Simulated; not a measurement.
Runs of the program on CaS (Oldhamite). It takes space group Fm-3m (No. 225, cubic). Conventional cell: a = 5.686 Å, b = 5.686 Å, c = 5.686 Å, α = 90.00°, β = 90.00°, γ = 90.00°. Ca (site symmetry m-3m) has 6 S at 2.84 Å as nearest neighbours. Around S (site symmetry m-3m) lie 6 Ca at 2.84 Å.

```tsv
cell	gap on the mesh (eV)	pressure (GPa)
relaxed to 20 GPa	(a)	20.0
relaxed to 10 GPa	(b)	10.0
relaxed	2.16	0.0
relaxed to 30 GPa	1.15	30.0
relaxed to 5 GPa	1.96	5.0
```

Alike in all rows: task relaxation of cell and atoms; level PBEsol; potentials or basis all-electron LAPW, scalar-relativistic; no spin polarisation; k mesh 8 × 8 × 8; smearing fermi-dirac 0.05 eV; basis error allowed 0.001 eV/atom.

Question: Estimate the missing entries.

Answer: (a) 1.45; (b) 1.78.

A k mesh can miss the band edges.

Cost: 5 timed runs behind this (PBEsol cell relaxation; inputs of 2 atoms) needed 10 to 14 s of wall time each (median 13 s), on one thread of Intel Xeon Platinum 8375C (Ice Lake). The hosts were shared with other jobs. The program was a development build.
